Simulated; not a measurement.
# YbI2: the effect of functional

Crystal: YbI2.

```xyz
3
Lattice="4.4349 0.0000 0.0000 -2.2175 3.8408 0.0000 0.0000 0.0000 7.5930" Properties=species:S:1:pos:R:3 pbc="T T T"
Yb    0.0000    0.0000    0.0000
I     2.2175    1.2803    1.7531
I     0.0000    2.5605    5.8399
```

The cell comes from a database or a generator and needn't be the stable form of this composition.

The cell isn't the ideal one: volume scaled by 0.96.

Alike in all runs:

- Program: an electronic-structure code
- Task: single point
- Potentials or basis: built-in PAW
- k mesh: 7 × 7 × 4
- Occupations: fermi-dirac, width 0.05 eV
- Spin: collinear spin, ferromagnetic start
- Starting moments: [1.0, 0.0, 0.0] μB

```csv
functional,cutoff,gap on the mesh (eV),pressure (GPa)
r2SCAN,500 eV (not typed: the program's choice for these potentials),?,?
LDA,420 eV (not typed: the program's choice for these potentials),0.86,-1.7
PBEsol,420 eV (not typed: the program's choice for these potentials),0.84,-0.5
```

Problem. What does the run with functional r2SCAN give?

Solution. gap on the mesh 1.04 eV; pressure 0.6 GPa.

Caveats: odd divisions of the mesh miss points on the zone boundary, where band edges often lie, so the gap on the mesh can be too wide; spin-orbit coupling is left out, which moves the levels of the heavy elements; without U or exact exchange the f levels are misplaced, which can shift volumes; the PAW data sets come from PBE, with cores solved anew for the run's functional, which leaves a small shift of forces and pressure; the starting moments weren't kept; the magnetic or orbital state may not be the lowest (some runs); this functional lacks dispersion, which binds the layers, so the pressure and a relaxed spacing across them are unreliable (some runs).

A k mesh can miss the band edges.

Runs at the PBE level aren't shown here.

Wall-clock times with 3 atoms in the input: LDA single point, 13 s; PBEsol single point, 15 s; r2SCAN single point, 45 s. They ran on 2 threads of Intel Xeon at 2.7 GHz. Launch command: `dft run input.yaml --threads 2 --pin off --max-ram 5632MiB --backend cpu --events-out ev --progress --plain --runs-dir out`. This isn't a like-for-like benchmark. The hosts were shared, and the program was a development build.
